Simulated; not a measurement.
## ZrRu, one cell by several methods

```
CELL_PARAMETERS angstrom
3.25000 0.00000 0.00000
0.00000 3.25000 0.00000
0.00000 0.00000 3.25000
ATOMIC_POSITIONS crystal
Zr 0.50000 0.50000 0.50000
Ru 0.00000 0.00000 0.00000
```

Atoms are numbered in the order listed.

The geometry is COD entry 1539013, unchecked; take it as a test cell.

Methods: DFT, LDA, PAW with the program's default frozen-core files, scalar-relativistic; DFT, LDA, all-electron LAPW, scalar-relativistic.

For PAW: a Γ-centred 13×13×13 k mesh, Fermi–Dirac smearing of 0.08 eV, cutoff 420 eV, no spin polarisation; the PAW files were made with PBE, and the program remakes their frozen cores for this functional. LAPW targets a basis error of 1 meV/atom. The runs share mesh, smearing and spin set-up. Plane-wave (PAW) pressures include the program's estimate of the Pulay term.

Stress and pressure are positive in compression.

Levels count from the Fermi level.

```
                      quantity     PAW    LAPW
                pressure (GPa)   -7.42   -7.39
highest filled level at Γ (eV)  -1.619  -1.621
  lowest empty level at Γ (eV)   1.768   1.770
highest filled level at X (eV)  -0.893  -0.894
  lowest empty level at X (eV)   1.076   1.074
highest filled level at R (eV)  -1.925  -1.926
  lowest empty level at R (eV)   0.081   0.083
```

PAW's pressure differs from the LAPW value by -0.04 GPa.

Time and hardware: of two timed runs behind this (inputs of 2 atoms), the shorter took 5.5 s of wall time and the longer 32 s, on one thread of Arm Neoverse V1 (where recorded). Some hosts were shared with other jobs. The program was a development build.
